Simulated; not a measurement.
HgTe: the effect of functional

Crystal: HgTe.

```
Hg Te
1.0
     0.00000    3.24237    3.24237
     3.24237    0.00000    3.24237
     3.24237    3.24237    0.00000
Hg Te
1 1
Direct
  0.00000 0.00000 0.00000
  0.50000 0.50000 0.50000
```

Measurements of this composition are mostly on another form, of space group No. 216.

The cell isn't the ideal one: volume scaled by 1.06.

Alike in all runs:

- Program: an electronic-structure code
- Task: single point
- Potentials or basis: all-electron LAPW, scalar-relativistic
- Cutoff: 178 eV (chosen from the basis error)
- Basis error allowed: 0.001 eV/atom
- k mesh: 7 × 7 × 7
- Occupations: fermi-dirac, width 0.05 eV
- Spin: no spin polarisation

```csv
functional,pressure (GPa)
LDA,-8.6
PBEsol,?
r2SCAN,-6.1
```

Task: What does the run with functional PBEsol give?

Result: Pressure -7.4 GPa.

Runs at the PBE level aren't shown here.

Wall time of the runs with 2 atoms in the input: LDA single point, 5 s; PBEsol single point, 5.1 s; r2SCAN single point, 9.5 s. They ran on one thread of AMD EPYC 7R43 (Zen 3). Each time covers all that its run computed. The hosts were shared with other jobs. The program was a development build.
